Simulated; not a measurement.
# Deforming NaScSe2

```xyz
4
Lattice="1.9595 1.1313 6.9027 -1.9595 1.1313 6.9027 0.0000 -2.2627 6.9027" Properties=species:S:1:pos:R:3 pbc="T T T"
Na    0.0000    0.0000    0.0000
Sc    0.0000    0.0000   10.3540
Se    0.0000    0.0000    4.9612
Se    0.0000    0.0000   15.7468
```

Atom numbers follow the list: Na1, Sc2, Se3, Se4.

The cell is COD entry 7062019, as deposited and not checked against the literature; nothing was relaxed.

Method: DFT, PBEsol, all-electron PAW with datasets made for the crystal, scalar-relativistic.

Settings: a Γ-centred 7×7×7 k mesh, Fermi–Dirac smearing of 0.02 eV, cutoff 320 eV (chosen by the program for this cell), no spin polarisation.

The unchanged cell is at -1.31 GPa.

Semilocal functionals give too small gaps.

x, y and z are the Cartesian axes of the cell as listed; fractional coordinates follow a strain, and an engineering shear is twice the off-diagonal strain component.

Vzz stands for the principal value of largest size of the field-gradient tensor, whatever its axis.

(1) One change gave: energy change under 1 meV/atom; stress change (xx, yy, zz, yz, xz, xy) -0.06, 0.12, 0.03, -0.39, -0.48, -0.44 GPa, compression positive; change of the force on Se3 (-0.051, -0.043, 0.003) eV/Å; Vzz in 10²¹ V/m²: Na1 -0.23 → -0.25 (η = 0.51), Sc2 -0.07 → 0.73 (η = 0.14), Se3 -0.12 → 1.01 (η = 0.09); gap on the k mesh 1.23 → 1.21 eV. Which change was it?
A. equal xy, yz and zx engineering shear strains of +1 %
B. equal xy, yz and zx engineering shear strains of -1 %
C. equal xy, yz and zx engineering shear strains of -2 %
D. equal xy, yz and zx engineering shear strains of +2 %

Results:

(1) A. For equal xy, yz and zx engineering shear strains of -2 %: energy change +4 meV/atom; stress change (xx, yy, zz, yz, xz, xy) 0.33, -0.09, 0.13, 0.83, 1.05, 0.94 GPa, compression positive; change of the force on Se3 (0.114, 0.094, 0.013) eV/Å; Vzz in 10²¹ V/m²: Na1 -0.23 → -0.32 (η = 0.50), Sc2 -0.07 → -1.51 (η = 0.06), Se3 -0.12 → -2.08 (η = 0.09); gap on the k mesh 1.23 → 1.18 eV. For equal xy, yz and zx engineering shear strains of -1 %: energy change under 1 meV/atom; stress change (xx, yy, zz, yz, xz, xy) 0.13, -0.07, 0.03, 0.41, 0.51, 0.46 GPa, compression positive; change of the force on Se3 (0.055, 0.046, 0.003) eV/Å; Vzz in 10²¹ V/m²: Na1 -0.23 → -0.25 (η = 0.38), Sc2 -0.07 → -0.75 (η = 0.08), Se3 -0.12 → -1.03 (η = 0.15); gap on the k mesh 1.23 → 1.21 eV. For equal xy, yz and zx engineering shear strains of +2 %: energy change +4 meV/atom; stress change (xx, yy, zz, yz, xz, xy) -0.06, 0.29, 0.12, -0.77, -0.94, -0.85 GPa, compression positive; change of the force on Se3 (-0.100, -0.084, 0.013) eV/Å; Vzz in 10²¹ V/m²: Na1 -0.23 → -0.28 (η = 0.96), Sc2 -0.07 → 1.43 (η = 0.10), Se3 -0.12 → 1.98 (η = 0.03); gap on the k mesh 1.23 → 1.19 eV.

Time and hardware: 5 timed runs behind this (inputs of 4 atoms) took 27 s to 2 min of wall time each (median 78 s), on one thread of Intel Xeon 6975P-C (Granite Rapids) or Intel Xeon Platinum 8488C (Sapphire Rapids). Launch command: `dft run input.yaml --threads 1 --pin off --max-ram 4096MiB --backend cpu --events-out ev --progress --plain --runs-dir out`. The hosts were shared with other jobs. The program was a development build.
